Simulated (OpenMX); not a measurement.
Crystal: BeSe.

```
CELL_PARAMETERS angstrom
0.00000 2.53500 2.53500
2.53500 0.00000 2.53500
2.53500 2.53500 0.00000
ATOMIC_POSITIONS crystal
Se 0.75000 0.75000 0.75000
Be 0.00000 0.00000 0.00000
```

- Program: OpenMX 3.8.5
- Task: single point
- Functional: PBE
- Potentials or basis: OpenMX 2013 PBE set, Se7.0-s3p2d2, Be7.0-s2p2, grid cutoff 300 Ry
- k mesh: 9 × 9 × 9
- Occupations: fermi-dirac, width 0.05 eV
- Spin: no spin polarisation

On this cell: pressure 5.5 GPa; largest force zero by symmetry; band gap on the k mesh 2.76 eV, indirect (least direct gap 4.90 eV).

The same run follows on a disturbed copy (atoms moved at random, drawn with an rms of 0.05 Å):

```xyz
2
Lattice="0.0000 2.5350 2.5350 2.5350 0.0000 2.5350 2.5350 2.5350 0.0000" Properties=species:S:1:pos:R:3 pbc="T T T"
Se    3.8029    3.7601    3.8308
Be   -0.0194   -0.0015   -0.0139
```

What does the disturbed cell give?

The energy moves by +8.7 meV/atom; pressure 5.6 GPa; largest force 0.549 eV/Å; band gap on the k mesh 2.51 eV, indirect (least direct gap 4.53 eV).

Forces on the atoms (eV/Å):
```
Se  -0.140  0.367 -0.383
Be   0.140 -0.366  0.383
```

Caveats: an odd mesh through Γ misses points on the zone boundary, where band edges often lie; the basis of atomic orbitals isn't converged, which shifts pressures, moduli and gaps.

Run times: of two timed runs behind this (PBE single point; inputs of 2 atoms), the shorter took 47 s of wall time and the longer 48 s, on one thread of Arm Neoverse V1. Launch command: `openmx BeSe.dat -nt 1 > BeSe.std`. The hosts were shared with other jobs.
